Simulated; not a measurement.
Crystal: In2Au.

```
Au In
1.0
     0.00000    3.25100    3.25100
     3.25100    0.00000    3.25100
     3.25100    3.25100    0.00000
Au In
1 2
Direct
  0.00000 0.00000 0.00000
  0.75000 0.75000 0.75000
  0.25000 0.25000 0.25000
```

```yaml
Program: an electronic-structure code
Task: single point
Functional: PBEsol
Potentials_or_basis: all-electron LAPW, scalar-relativistic
Cutoff: 259 eV (chosen from the basis error)
Basis_error_allowed: 0.001 eV/atom
k_mesh: 7 × 7 × 7
Occupations: fermi-dirac, width 0.05 eV
Spin: no spin polarisation
```

On this cell: pressure 1.5 GPa; largest force zero by symmetry; band gap on the k mesh none (metal or under the smearing width).

The same run follows on a disturbed copy (atoms moved at random, drawn with an rms of 0.05 Å):

```
Au In
1.0
     0.00000    3.25100    3.25100
     3.25100    0.00000    3.25100
     3.25100    3.25100    0.00000
Au In
1 2
Direct
  0.00389 0.00091 0.00523
  0.74586 0.76692 0.74281
  0.24729 0.24960 0.23844
```

Question: What changes?

Answer: The energy (extrapolated to zero smearing) moves by +10.1 meV/atom; pressure 1.8 GPa; largest force 0.506 eV/Å; band gap on the k mesh none (metal or under the smearing width).

Forces in eV/Å, atoms in the order of the input:
```
Au  -0.197 -0.462 -0.068
In  -0.117  0.183 -0.147
In   0.313  0.278  0.214
```

Stress tensor (GPa, compression positive):
```
1.90 0.75 0.16
0.75 1.67 0.88
0.16 0.88 1.88
```

Time and hardware: of two timed runs behind this (PBEsol single point; inputs of 3 atoms), the shorter took 11 s of wall time and the longer 2.8 min, on 2 threads of Arm Neoverse V2. Launch command: `dft run input.yaml --threads 2 --pin off --max-ram 8192MiB --backend cpu --events-out ev --progress --plain --runs-dir out`. The hosts were shared, and the program was a development build.
